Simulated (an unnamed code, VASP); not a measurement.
# TaAl35N36 (Ta_Al) in two plane-wave programs

Wanted: the spread between two codes on one cell, functional and k mesh. The cell is taken from a series of runs on this material, whose earlier steps may have relaxed, scaled, displaced or heated it; both programs get it as it stands.

Program: the unnamed code. Level of theory: plane waves, with VASP 6.6.1 beside it; r2SCAN. Results are calculated unless marked as measured.

## (1) Set-up

The cell holds 72 atoms: 35 Al, 36 N and 1 Ta. Cell: a = 9.320 Å, b = 9.320 Å, c = 9.956 Å, α = 90.0°, β = 90.0°, γ = 120.0°. It derives from AlN (AlN (P6_3mc)). Nearest the centre at fractional (0.444, 0.556, 0.500): Ta72 at 0.05 Å, N55 at 1.90 Å, N40 at 1.95 Å, N56 at 1.95 Å, N52 at 1.96 Å, N53 at 3.02 Å, Al7 at 3.13 Å, Al22 at 3.14 Å.

Structure file:

```cif
data_structure
_symmetry_space_group_name_H-M 'P 1'
_symmetry_Int_Tables_number 1
_cell_length_a 9.3196
_cell_length_b 9.3196
_cell_length_c 9.9565
_cell_angle_alpha 90.000
_cell_angle_beta 90.000
_cell_angle_gamma 120.000
_cell_volume 748.91
loop_
_atom_site_label
_atom_site_type_symbol
_atom_site_fract_x
_atom_site_fract_y
_atom_site_fract_z
_atom_site_occupancy
Al1 Al 0.22247 0.11072 0.24860 1
Al2 Al 0.10623 0.21510 0.50086 1
Al3 Al 0.22228 0.11043 0.75061 1
Al4 Al 0.11090 0.22073 0.99945 1
Al5 Al 0.21829 0.44258 0.24154 1
Al6 Al 0.10664 0.55837 0.50105 1
Al7 Al 0.21576 0.44119 0.75406 1
Al8 Al 0.11095 0.55697 0.99936 1
Al9 Al 0.22240 0.77850 0.24858 1
Al10 Al 0.11160 0.88931 0.49953 1
Al11 Al 0.22234 0.77861 0.75067 1
Al12 Al 0.11169 0.88925 0.99975 1
Al13 Al 0.55678 0.11163 0.24818 1
Al14 Al 0.44273 0.21466 0.50107 1
Al15 Al 0.55707 0.11184 0.75067 1
Al16 Al 0.44395 0.22061 0.99937 1
Al17 Al 0.55862 0.44229 0.24136 1
Al18 Al 0.55979 0.44114 0.75416 1
Al19 Al 0.44510 0.55587 0.00112 1
Al20 Al 0.55835 0.78264 0.24156 1
Al21 Al 0.44256 0.89431 0.50106 1
Al22 Al 0.55979 0.78522 0.75407 1
Al23 Al 0.44396 0.88999 0.99936 1
Al24 Al 0.88918 0.11175 0.24828 1
Al25 Al 0.77844 0.22248 0.50003 1
Al26 Al 0.88908 0.11188 0.75065 1
Al27 Al 0.77838 0.22257 0.99956 1
Al28 Al 0.88929 0.44414 0.24819 1
Al29 Al 0.78625 0.55818 0.50108 1
Al30 Al 0.88914 0.44389 0.75065 1
Al31 Al 0.78034 0.55699 0.99938 1
Al32 Al 0.89021 0.77848 0.24861 1
Al33 Al 0.78585 0.89471 0.50089 1
Al34 Al 0.89050 0.77865 0.75063 1
Al35 Al 0.78022 0.89005 0.99946 1
N36 N 0.22301 0.11242 0.44012 1
N37 N 0.11139 0.22145 0.19010 1
N38 N 0.22250 0.11139 0.94018 1
N39 N 0.11214 0.22279 0.68990 1
N40 N 0.21581 0.44188 0.43787 1
N41 N 0.11142 0.55632 0.18993 1
N42 N 0.22327 0.44521 0.94233 1
N43 N 0.11224 0.55569 0.69005 1
N44 N 0.22284 0.77810 0.44009 1
N45 N 0.11181 0.88912 0.19053 1
N46 N 0.22253 0.77842 0.94018 1
N47 N 0.11186 0.88906 0.68944 1
N48 N 0.55697 0.11182 0.43934 1
N49 N 0.44463 0.22120 0.18995 1
N50 N 0.55608 0.11162 0.94010 1
N51 N 0.44528 0.22265 0.69005 1
N52 N 0.55988 0.44100 0.43780 1
N53 N 0.44530 0.55562 0.19594 1
N54 N 0.55576 0.44516 0.94238 1
N55 N 0.44541 0.55567 0.69016 1
N56 N 0.55906 0.78516 0.43793 1
N57 N 0.44456 0.88946 0.18992 1
N58 N 0.55574 0.77768 0.94232 1
N59 N 0.44529 0.88873 0.69007 1
N60 N 0.88901 0.11192 0.43937 1
N61 N 0.77855 0.22238 0.19012 1
N62 N 0.88931 0.11163 0.94013 1
N63 N 0.77857 0.22238 0.68996 1
N64 N 0.88911 0.44396 0.43935 1
N65 N 0.77973 0.55633 0.18997 1
N66 N 0.88934 0.44485 0.94009 1
N67 N 0.77826 0.55563 0.69007 1
N68 N 0.88848 0.77790 0.44014 1
N69 N 0.77948 0.88955 0.19012 1
N70 N 0.88953 0.77842 0.94020 1
N71 N 0.77819 0.88882 0.68992 1
Ta72 Ta 0.44534 0.55560 0.49458 1
```

## (2) VASP: single point, r2SCAN

A single point takes one fixed geometry, so differences don't come from the geometry; what else differs is listed under the comparison.

Lines of VASP's logs that name or quote its potential files are left out.

Input file INCAR:

```
SYSTEM = TaAl35N36
PREC = Accurate
ENCUT = 580
EDIFF = 1E-06
NELM = 120
ISMEAR = -1
SIGMA = 0.01
LREAL = Auto
ALGO = Normal
METAGGA = R2SCAN
LASPH = .TRUE.
NBANDS = 200
LORBIT = 11
LWAVE = .FALSE.
LCHARG = .FALSE.
ISIF = 2
ISYM = 0
GGA_COMPAT = .FALSE.
LMIXTAU = .TRUE.
KPAR = 4
```

Input file POSCAR:

```
TaAl35N36
1.0
    9.3195655359      0.0000000860      0.0000000000
   -4.6597828424      8.0709804634      0.0000000000
    0.0000000000      0.0000000000      9.9564777190
Al N Ta
35 36 1
Direct
    0.2224675582      0.1107182929      0.2485978358
    0.1062344611      0.2150962030      0.5008559045
    0.2222815549      0.1104303767      0.7506118338
    0.1108997964      0.2207263376      0.9994543241
    0.2182946842      0.4425776229      0.2415376278
    0.1066369956      0.5583687656      0.5010472069
    0.2157639331      0.4411929063      0.7540639628
    0.1109452994      0.5569735619      0.9993639922
    0.2223967893      0.7785042833      0.2485814059
    0.1115987129      0.8893143633      0.4995300605
    0.2223418516      0.7786132718      0.7506703065
    0.1116866484      0.8892503939      0.9997473384
    0.5567822194      0.1116319782      0.2481783413
    0.4427332380      0.2146643272      0.5010691017
    0.5570713258      0.1118383742      0.7506741948
    0.4439510914      0.2206106268      0.9993732453
    0.5586169253      0.4422949718      0.2413626530
    0.5597893651      0.4411423466      0.7541590775
    0.4451027124      0.5558682488      0.0011235211
    0.5583481900      0.7826359421      0.2415597901
    0.4425644975      0.8943146734      0.5010626038
    0.5597877385      0.7852162634      0.7540651001
    0.4439588708      0.8899877272      0.9993602124
    0.8891832343      0.1117501241      0.2482810728
    0.7784420974      0.2224756036      0.5000348309
    0.8890848017      0.1118772523      0.7506484698
    0.7783828190      0.2225707477      0.9995556848
    0.8892865594      0.4441437968      0.2481909003
    0.7862460207      0.5581807702      0.5010789112
    0.8891355044      0.4438851716      0.7506528626
    0.7803398526      0.5569892186      0.9993798991
    0.8902091301      0.7784768654      0.2486063446
    0.7858466049      0.8947082645      0.5008855538
    0.8904995375      0.7786451507      0.7506279438
    0.7802214512      0.8900539123      0.9994642887
    0.2230052969      0.1124217107      0.4401223481
    0.1113932580      0.2214502542      0.1900981597
    0.2225037293      0.1113907253      0.9401794032
    0.1121421992      0.2227949648      0.6899004878
    0.2158052187      0.4418769869      0.4378663576
    0.1114226271      0.5563206968      0.1899269626
    0.2232730410      0.4452125782      0.9423262338
    0.1122426362      0.5556878217      0.6900527001
    0.2228377109      0.7781015065      0.4400860832
    0.1118101682      0.8891178626      0.1905306424
    0.2225255168      0.7784186475      0.9401849181
    0.1118626091      0.8890621786      0.6894379171
    0.5569726707      0.1118234651      0.4393404341
    0.4446336424      0.2211971781      0.1899530277
    0.5560802251      0.1116172638      0.9401013936
    0.4452751538      0.2226496282      0.6900542072
    0.5598821040      0.4409962223      0.4377992865
    0.4453044073      0.5556167597      0.1959357364
    0.5557628620      0.4451615051      0.9423769340
    0.4454056275      0.5556653503      0.6901578535
    0.5590555764      0.7851602770      0.4379326539
    0.4445603236      0.8894586648      0.1899245654
    0.5557368581      0.7776772463      0.9423239851
    0.4452892384      0.8887291668      0.6900737691
    0.8890050646      0.1119197221      0.4393694279
    0.7785485673      0.2223777679      0.1901204579
    0.8893086984      0.1116326901      0.9401281450
    0.7785719300      0.2223785095      0.6899586572
    0.8891074287      0.4439606827      0.4393464641
    0.7797295037      0.5563257195      0.1899682968
    0.8893377876      0.4448546880      0.9400863167
    0.7782614456      0.5556342619      0.6900688908
    0.8884788754      0.7778973759      0.4401365803
    0.7794812750      0.8895454253      0.1901206675
    0.8895347409      0.7784169097      0.9401982317
    0.7781875407      0.8888244265      0.6899247932
    0.4453413165      0.5556031217      0.4945771231
```

Input file KPOINTS:

```
Points of the shifted mesh
8
Reciprocal
 0.2500000000  0.2500000000  0.2500000000 1
 0.2500000000  0.2500000000  0.7500000000 1
 0.2500000000  0.7500000000  0.2500000000 1
 0.2500000000  0.7500000000  0.7500000000 1
 0.7500000000  0.2500000000  0.2500000000 1
 0.7500000000  0.2500000000  0.7500000000 1
 0.7500000000  0.7500000000  0.2500000000 1
 0.7500000000  0.7500000000  0.7500000000 1
```

The projector-augmented-wave data sets are Al, N and Ta_pv (PBE family, release 64).

The run is started by

```sh
> mpirun -np 8 vasp_std
```

Numbers of over 12 decimals in the logs are rounded to 6 here.

The log of the run:

```text
[banner, memory and clock lines left out]
running    8 mpi-ranks, on    1 nodes
[...]
|                                                                             |
|           W    W    AA    RRRRR   N    N  II  N    N   GGGG   !!!           |
|           W    W   A  A   R    R  NN   N  II  NN   N  G    G  !!!           |
|           W    W  A    A  R    R  N N  N  II  N N  N  G       !!!           |
|           W WW W  AAAAAA  RRRRR   N  N N  II  N  N N  G  GGG   !            |
|           WW  WW  A    A  R   R   N   NN  II  N   NN  G    G                |
|           W    W  A    A  R    R  N    N  II  N    N   GGGG   !!!           |
|                                                                             |
|     For optimal performance we recommend to set                             |
|       NCORE = 2 up to number-of-cores-per-socket                            |
|     NCORE specifies how many cores store one orbital (NPAR=cpu/NCORE).      |
|     This setting can greatly improve the performance of VASP for DFT.       |
[...]
|               ----> ADVICE to this user running VASP <----                  |
|                                                                             |
|     You enforced a specific xc type in the INCAR file but a different       |
|     [... a line on the potential file left out ...]
|     I HOPE YOU KNOW WHAT YOU ARE DOING!                                     |
|                                                                             |

 LDA part: xc-table for (None), standard interpolation
 POSCAR, INCAR and KPOINTS ok, starting setup
[...]
entering main loop
       N       E                     dE             d eps       ncg     rms          rms(c)
DAV:   1     0.126244009105E+04    0.12624E+04   -0.15399E+05  3208   0.153E+03
DAV:   2    -0.729345100371E+03   -0.19918E+04   -0.19133E+04  3968   0.314E+02
DAV:   3    -0.886576553816E+03   -0.15723E+03   -0.15519E+03  3840   0.941E+01
DAV:   4    -0.889443767735E+03   -0.28672E+01   -0.28479E+01  3824   0.130E+01
[...]
DAV:  23    -0.727079045338E+03    0.47475E-05   -0.13899E-05  3696   0.101E-02    0.525E-03
DAV:  24    -0.727079048881E+03   -0.35431E-05   -0.50115E-06  3376   0.598E-03    0.311E-03
DAV:  25    -0.727079048869E+03    0.12329E-07   -0.54454E-07  1888   0.206E-03
   1 F= -.72707905E+03 E0= -.72707306E+03  d E =-.119873E-01
```

OUTCAR, selected parts (step 2):

```text
 POSITION                                       TOTAL-FORCE (eV/Angst)
 -----------------------------------------------------------------------------------
      1.55738      0.89361      2.47516         0.012397      0.193775      0.245005
     -0.01224      1.73604      4.98676        -0.071220      1.167857     -0.097222
      1.55699      0.89128      7.47345         0.015940      0.452362     -0.216270
      0.00500      1.78148      9.95104        -0.031027      0.201790      0.014097
     -0.02790      3.57204      2.40486         0.354840      0.157591      1.145442
     -1.60807      4.50658      4.98867         0.870257     -0.692927     -0.164045
     -0.04504      3.56086      7.50782         1.346768      0.716001     -0.731922
     -1.56141      4.49532      9.95015         0.164822     -0.093282      0.008681
     -1.55502      6.28329      2.47500         0.207007     -0.119432      0.230338
     -3.10396      7.17764      4.97356        -0.050294      0.029086     -0.175076
     -1.55604      6.28417      7.47403         0.403185     -0.230264     -0.211688
     -3.10284      7.17712      9.95396        -0.045486      0.025841      0.025303
      4.66879      0.90098      2.47098        -0.040604     -0.071635      0.354376
      3.12579      1.73255      4.98888         0.076966      1.188246     -0.125490
[...]
-----------------------------------------------------------------------------------
    total drift:                                0.010004      0.005426     -0.244096

  FREE ENERGIE OF THE ION-ELECTRON SYSTEM (eV)
  ---------------------------------------------------
  free  energy   TOTEN  =      -727.0790488691 eV

  energy  without entropy=     -727.0670615689  energy(sigma->0) =     -727.07305522
```

The run ends at a pressure of 2.74 GPa, with forces up to 3.8 eV/Å.

## (3) the unnamed code: single point, r2SCAN

The unnamed code runs on its PAW soft_1 files.

The same cell, functional, mesh and smearing now go to the unnamed code.

Input file input.yaml:

```yaml
crystal:
  checkpoint: "../qp2.relax.run"
  host: checkpoint
basis:
  ecutwfc: 500
  xc_grid: 2
hamiltonian:
  xc: r2scan
  pseudopotentials: { kind: paw, paw: { folder: soft_1 } }
kpoints:
  mp_grid: { grid: [2, 2, 2], shift: [0.5, 0.5, 0.5] }
scf:
  occupations: { method: fermi_dirac, width: 0.01 }
  max_iter: 80
output:
  forces: true
  eigenvalues: true
  charged_corrections: { defect_position: [0.444444, 0.555556, 0.499602] }
checkpoint:
  read: "../qp2.relax.run"
  write: "../qp2.point_neutral.run"
  compress: false
  write_wavefunctions: false
  write_every: 100000
```

The run is started by

```sh
> dft run input.yaml --threads 4 --pin off --max-ram 7536MiB --backend cpu --events-out ev --progress --plain --runs-dir out
```

The log of the run:

```text
checkpoint.read: the saved state was converged at a total charge of 2 e, and this run's is 0 e: a saved density that it takes is scaled to its electron count
crystal.checkpoint: the structure is that of <dir>, a `relax` run, at its step 9: its result, under r2scan at a charge of 2 e; 72 atoms read, 0 with a starting moment; this deck's charge is 0 e; crystal.structure_sha256 for this input is
Engine: dft, aarch64-unknown-linux-gnu
Pseudopotentials: kind: paw
Pseudopotential: Al, paw, valence charge 3, recommended cutoff 500 eV (meta_gga), soft_1/Al.paw
Pseudopotential: N, paw, valence charge 5, recommended cutoff 500 eV (meta_gga), soft_1/N.paw
Pseudopotential: Ta, paw, valence charge 13, recommended cutoff 500 eV (meta_gga), soft_1/Ta.paw
Functional definition: r2SCAN
  parameter k0 = 0.174
  parameter k1 = 0.065
  parameter a1 = 4.9479
  exchange = r2scan_x(k0 = k0, k1 = k1, a1 = a1)
  correlation = r2scan_c
Crystal: 72 atoms, lattice volume = 748.907 Å³
Basis set: ecut = 500 eV, 18913 PW (Γ), exchange–correlation on 144×144×150 points (8 copies of the dense FFT grid, shifted against one another)
Bands: 221, of which v1, the nominal top of the filled ones, is band 149 counted from 1 (148 counted from 0)
Symmetry: 1 space group operations
Space group: P1 (ITA 1), of the structure as read, at distance tolerance 9.1e-5 Å
k-points: 4 of 8 (time reversal used)
Non-local potential: Al, projectors of the file, l = 0: 2, l = 1: 2, l = 2: 1
Non-local potential: N, projectors of the file, l = 0: 2, l = 1: 2, l = 2: 1
Non-local potential: Ta, projectors of the file, l = 0: 3, l = 1: 2, l = 2: 2, l = 3: 1
PAW form: soft (Blöchl's): semilocal exchange-correlation on the pseudo side does not see the compensation charge
PAW frozen core: Al, regenerated for the run's functional (the file was generated under x = pbe(κ = 0.804, μ = 0.219515), c = pbe(β = 0.066725))
PAW frozen core: N, regenerated for the run's functional (the file was generated under x = pbe(κ = 0.804, μ = 0.219515), c = pbe(β = 0.066725))
PAW frozen core: Ta, regenerated for the run's functional (the file was generated under x = pbe(κ = 0.804, μ = 0.219515), c = pbe(β = 0.066725))
PAW one-centre angular grid: Al, 302 points (default); XC on 160 Gauss nodes
PAW one-centre angular grid: N, 302 points (default); XC on 160 Gauss nodes
PAW one-centre angular grid: Ta, 590 points (default); XC on 160 Gauss nodes
Initial density: read from a saved state, or passed on in memory by an earlier SCF of this step, an earlier step, the calling program or the single point that the run made first
Initial wavefunctions: pseudopotential atomic-orbital guess
Functional: x = r2scan, c = r2scan; τ floored in thin density (d = 2e-4 eV/Å³)
iter 1 solved again at ethr=2.24e-3 eV; its pass at ethr=3.10e-3 eV (dr2=6.67e0 eV) is discarded
SCF iter   1: F=—  HF=-42824.696250 eV  |F-HF|=—  |Δ(HF+E_count)|=         —  Δρ=1.77e-2  dr2=6.65e0  dr2_τ=2.63e-1  ethr=2.24e-3  ⟨swp⟩=3.5  Hψ=5064  notcnv=0
preconditioner: auto → Kerker (q_TF=auto, 2.340 Å⁻¹)  [metal: Δε(μ)=0.011 eV  Ē_g=13.888 eV  σ=0.010 eV  W_gap=0.26  n_scr=162 (ndim 8)  ℏωp=23.1 eV  f_vac=0.000  D(μ)=49.05/eV (n_scr^D=526)]
SCF iter   2: F=—  HF=-42823.785288 eV  |F-HF|=—  |Δ(HF+E_count)|=   9.11e-1  Δρ=7.69e-3  dr2=2.24e0  dr2_τ=7.89e-2  ethr=2.23e-3  ⟨swp⟩=3.2  Hψ=1183  notcnv=0
SCF iter   3: F=—  HF=-42823.526095 eV  |F-HF|=—  |Δ(HF+E_count)|=   2.59e-1  Δρ=3.74e-3  dr2=6.15e-1  dr2_τ=1.27e-2  ethr=7.51e-4  ⟨swp⟩=2.0  Hψ=1038  notcnv=0  defer=190
SCF iter   4: F=—  HF=-42823.431201 eV  |F-HF|=—  |Δ(HF+E_count)|=   9.49e-2  Δρ=2.18e-3  dr2=1.73e-1  dr2_τ=6.06e-3  ethr=2.06e-4  ⟨swp⟩=2.0  Hψ=1102  notcnv=0  defer=255
SCF iter   5: F=—  HF=-42823.402720 eV  |F-HF|=—  |Δ(HF+E_count)|=   2.85e-2  Δρ=9.10e-4  dr2=3.63e-2  dr2_τ=7.91e-4  ethr=5.80e-5  ⟨swp⟩=2.2  Hψ=1097  notcnv=0  defer=250
SCF iter   6: F=—  HF=-42823.397336 eV  |F-HF|=—  |Δ(HF+E_count)|=   5.38e-3  Δρ=5.48e-4  dr2=9.60e-3  dr2_τ=3.58e-4  ethr=1.22e-5  ⟨swp⟩=2.8  Hψ=1189  notcnv=0  defer=250
SCF iter   7: F=—  HF=-42823.395801 eV  |F-HF|=—  |Δ(HF+E_count)|=   1.53e-3  Δρ=3.76e-4  dr2=4.19e-3  dr2_τ=1.55e-4  ethr=3.22e-6  ⟨swp⟩=2.0  Hψ=940  notcnv=0  defer=250
SCF iter   8: F=—  HF=-42823.395303 eV  |F-HF|=—  |Δ(HF+E_count)|=   4.98e-4  Δρ=2.57e-4  dr2=1.80e-3  dr2_τ=6.92e-5  ethr=1.41e-6  ⟨swp⟩=2.0  Hψ=1264  notcnv=0  defer=250
SCF iter   9: F=—  HF=-42823.395145 eV  |F-HF|=—  |Δ(HF+E_count)|=   1.58e-4  Δρ=1.40e-4  dr2=5.04e-4  dr2_τ=2.93e-5  ethr=6.05e-7  ⟨swp⟩=2.0  Hψ=888  notcnv=0  defer=250
SCF iter  10: F=—  HF=-42823.395069 eV  |F-HF|=—  |Δ(HF+E_count)|=   7.56e-5  Δρ=5.98e-5  dr2=1.17e-4  dr2_τ=1.24e-6  ethr=1.69e-7  ⟨swp⟩=2.0  Hψ=640  notcnv=0  defer=250
[...]
atom  65  Al    -0.16248671    -0.10513313     0.25025045
  atom  66  Al    -1.03549638    -0.52499332    -0.10136463
  atom  67  N      0.43832765     0.21033128    -0.09572565
  atom  68  N      0.21176869     0.15123832    -0.33993671
  atom  69  Al    -0.38133419    -0.23871439    -0.21391322
  atom  70  Al    -0.18981264    -0.07311227     0.01805058
  atom  71  N      0.19226455     0.05142266     0.10521875
  atom  72  N      0.28053156     0.44286017     0.33541282
  max |Σ_I F_I| component: 1.64e-2 eV/Å
--- Band table (eV) ---
  k-point 0: bands = [... 145 lower, 6.8183, 6.8304, 6.9252, 12.5866, 12.6580, 12.8007, 12.9943, 13.1107, ... 68 higher]
  k-point 1: bands = [... 145 lower, 6.8183, 6.8304, 6.9252, 12.5866, 12.6579, 12.8007, 12.9945, 13.1107, ... 68 higher]
  k-point 2: bands = [... 145 lower, 6.7102, 6.9176, 6.9422, 12.5206, 12.5764, 12.6678, 12.9261, 12.9839, ... 68 higher]
  k-point 3: bands = [... 145 lower, 6.7725, 6.9006, 6.9335, 12.5335, 12.5597, 12.6503, 12.7852, 13.1220, ... 68 higher]
```

Elapsed: 86 s, on 4 threads of Arm Neoverse V2, shared host; peak memory 4.1 GiB.

In the SCF lines HF is the Harris–Foulkes energy and dr2 the Hartree energy of the density residual, in eV; the loop may stop once dr2 is under the threshold and the program's other checks hold. Hψ counts applications of the Hamiltonian.

## (4) Side by side

Known differences besides the potentials themselves: VASP keeps PBE cores, the unnamed code makes them for the functional; the data sets hold 298 valence electrons in the unnamed code (on its PAW soft_1 files) and 296 in VASP; the cutoff is 500 eV in the unnamed code and 580 eV in VASP (PREC = Accurate, projectors in real space). Total energies have different zeros and are not compared.

Forces on 7 of the 72 atoms, those with the largest forces and the largest differences (eV/Å; atoms numbered as in POSCAR):

| atom | unnamed code x, y, z | VASP x, y, z |
| --- | --- | --- |
| Al7 | 1.329, 0.702, -0.736 | 1.347, 0.716, -0.732 |
| Al22 | 0.058, -1.500, -0.733 | 0.055, -1.521, -0.729 |
| N40 | -2.334, -1.352, -0.591 | -2.456, -1.435, -0.641 |
| N52 | 2.362, -1.364, -0.641 | 2.509, -1.449, -0.695 |
| N55 | -0.021, 0.007, 3.585 | -0.027, 0.011, 3.755 |
| N56 | 0.003, 2.694, -0.593 | 0.014, 2.841, -0.643 |
| Ta72 | 0.036, -0.019, -2.125 | 0.005, -0.002, -2.131 |

The forces differ by 23 meV/Å r.m.s., which is 3.9 % of the r.m.s. force of 0.587 eV/Å (both taken over all components).

## (5) Outcome

```
r.m.s. force difference (single point, r2SCAN) : 3.9 % of the r.m.s. force
```

In words: The r.m.s. force difference is 3.9 % of the r.m.s. force (single point, r2SCAN), beyond the 3 % picked in this series as the mark of a large difference. The data sets hold unlike numbers of valence electrons (298 in the unnamed code and 296 in VASP), so part of the differences may come from the potentials. What causes the difference of the single point, r2SCAN pair stays open here. Such differences can come from data sets, numerical settings and the points named under the comparisons, not from the functional's error against experiment.

[Lines on the potential files, build, host, timing and source positions are cut from VASP's logs without a mark.]

[Logs are printed without paths, hosts, clocks, repeated set-up lines and the standing remarks that a program may print on its own settings, such as how far it seeks lower states.]

[Hosts, paths, dates, database ids (printed as entryN), source tags and the programs' standing remarks are cut or masked in the printed files.]

[VASP runs that did not converge can be left out without a line of their own.]
